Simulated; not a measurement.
## The bulk modulus of Be4Si2H2O9 from a series of volumes

Reference cell: a structure deposited in the COD, its atoms then relaxed with PBE in this cell.

```
Be Si H O
1.0
     4.35675   -7.63400    0.00000
     4.35675    7.63400    0.00000
     0.00000    0.00000    4.56830
Be Si H O
8 4 4 18
Direct
  0.11807 0.22500 0.15570
  0.88193 0.77500 0.65570
  0.77500 0.88193 0.15570
  0.22500 0.11807 0.65570
  0.10612 0.54790 0.15046
  0.89388 0.45210 0.65046
  0.45210 0.89388 0.15046
  0.54790 0.10612 0.65046
  0.21167 0.43897 0.65195
  0.78833 0.56103 0.15195
  0.56103 0.78833 0.65195
  0.43897 0.21167 0.15195
  0.80164 0.19836 0.43176
  0.19836 0.80164 0.93176
  0.13494 0.86506 0.44399
  0.86506 0.13494 0.94399
  0.16776 0.41611 0.00285
  0.83224 0.58389 0.50285
  0.58389 0.83224 0.00285
  0.41611 0.16776 0.50285
  0.16335 0.24897 0.50638
  0.83665 0.75103 0.00638
  0.75103 0.83665 0.50638
  0.24897 0.16335 0.00638
  0.08524 0.50489 0.50116
  0.91476 0.49511 0.00116
  0.49511 0.91476 0.50116
  0.50489 0.08524 0.00116
  0.41822 0.58178 0.58608
  0.58178 0.41822 0.08608
  0.24174 0.75826 0.08899
  0.75826 0.24174 0.58899
  0.90859 0.09141 0.10019
  0.09141 0.90859 0.60019
```

Atoms are numbered from 1 in the order listed; like atoms form one site, named after its first atom.

Computed with an electronic-structure code: DFT, PBE, plane waves and PAW, scalar-relativistic, 420 eV cutoff, Γ-centred 3×3×5 k-points, Fermi–Dirac smearing 0.02 eV.

The cell is scaled uniformly, and the ions relax again at each size.

| V/V₀ | pressure (GPa) | gap on the k-mesh (eV) |
| --- | --- | --- |
| 0.95 | ? | ? |
| 1.00 | 2.4 | 5.96 |
| 1.01 | 1.7 | 5.90 |
| 1.02 | 0.9 | 5.84 |
| 1.06 | -2.0 | 5.62 |

Q: Estimate the row at V/V₀ = 0.95, the equilibrium volume and the bulk modulus.

A: pressure (GPa): 6.5; gap on the k-mesh (eV): 6.30. Worked: a parabola in ln(V/V₀) through the other 4 rows gives 6.0 GPa there. It crosses zero pressure at V/V₀ = 1.033, the equilibrium volume of this functional, where the bulk modulus is B = −dP/d ln V = 76 GPa. The shape of the cell is held, so in this non-cubic crystal both values are those of uniform scaling, and B is an upper bound to the hydrostatic one. The gap falls as the cell grows, by 0.062 eV per per cent of volume.

PBE gaps are too small, by a third to a half in many semiconductors; their changes with volume are better.

Timing: 5 timed runs behind this (inputs of 34 atoms) took 1.8 to 2.7 min of wall time each (median 2.4 min), on one thread of Intel Xeon Platinum 8488C (Sapphire Rapids). Launch command: `dft run input.yaml --threads 1 --pin off --max-ram 3072MiB --backend cpu --events-out ev --progress --plain --runs-dir out`. The hosts were shared with other jobs. The program was a development build.
